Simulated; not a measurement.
# Defects and dopants in CdTe

Calculated with a plane-wave PAW code (scalar-relativistic, PAW set soft_2), not measured. The host crystal, relaxed (Kohn–Sham gap 0.65 eV):

```
Cd Te
1.0
     0.00000    3.24554    3.24554
     3.24554    0.00000    3.24554
     3.24554    3.24554    0.00000
Cd Te
1 1
Direct
  0.00000 0.00000 0.00000
  0.25000 0.25000 0.25000
```

Atoms are relaxed in small periodic supercells at the host's cell. Formation energies are those of the neutral defect, with atoms from and to the elements' standard states and no corrections; they are left out where an element with a U changes, an open 4f shell is known to end too high at times, atoms moved far or the cell holds a carrier in a band. Distances are those to the atoms of the nearest element, out to 1.25 times the shortest (mean and range); atoms of other elements can lie among them. They are left out where the atom moved off its site or the cell is too small to hold the shell. Moments under 0.05 μB aren't shown.

| defect | method | host atoms | formation energy (eV) | moment on the added atom (μB) | nearest element, host → defect (Å) | notes |
| --- | --- | --- | --- | --- | --- | --- |
| Ga on a Cd site | PBEsol | 32 | – | 0.10 | 4 Te: 2.81 → 2.78 | c |
| Se on a Te site | PBEsol | 32 | -0.28 | – | 4 Cd: 2.81 → 2.67 | – |
| Sr on a Cd site | PBEsol | 32 | -1.58 | – | 4 Te: 2.81 → 3.11 | – |
| Y on a Cd site | PBEsol | 32 | – | – | 4 Te: 2.81 → 2.92 | a c d |
| In on a Cd site | PBEsol | 32 | – | 0.09 | 4 Te: 2.81 → 2.94 | c |
| Ba on a Cd site | PBEsol | 32 | ? | – | ? | – |
| La on a Cd site | PBEsol | 32 | – | – | 4 Te: 2.81 → 3.06 | a b c d |
| Lu on a Cd site | PBEsol | 32 | – | – | 4 Te: 2.81 → 2.87 | a b c d |
| Hg on a Cd site | PBEsol | 32 | 0.51 | – | 4 Te: 2.81 → 2.81 | – |

Notes: a, the moment set at the start was not kept; b, state may not be the lowest; c, the neutral cell holds a carrier in a band of the host; d, the odd electron ends without a moment, so a state with one unpaired electron may lie lower.

What does the calculation give for the withheld row?

formation energy (eV): -1.44; nearest element, host → defect (Å): 4 Te: 2.81 → 3.24.

Among the PBEsol rows the formation energy rises in the order Sr on a Cd site (-1.58), Ba on a Cd site (-1.44), Se on a Te site (-0.28), Hg on a Cd site (0.51).

Caveats: atoms kept the symmetry of the start, so a distorted state could lie lower; small cells.

Time and hardware: 31 of the runs behind this took 1.4 s to 6.7 min of wall time each (median 22 s), on 8 threads of Arm Neoverse V2. Of these: PBEsol cell relaxation (5 runs, 2 atoms), 2.9 to 4.3 s each; PBEsol phonon run (2 runs), 11 s each; PBEsol single point (5 runs, 32 atoms), 14 to 25 s each; PBEsol relaxation (14 runs, 32 atoms), 36 s to 6.7 min each. Launch command: `dft run input.yaml --threads 8 --pin off --max-ram 16384MiB --backend cpu --events-out ev --progress --plain --runs-dir out`. The times give a sense of scale, and aren't a controlled comparison. The machines were shared, so the times are rough. The program was a development build.
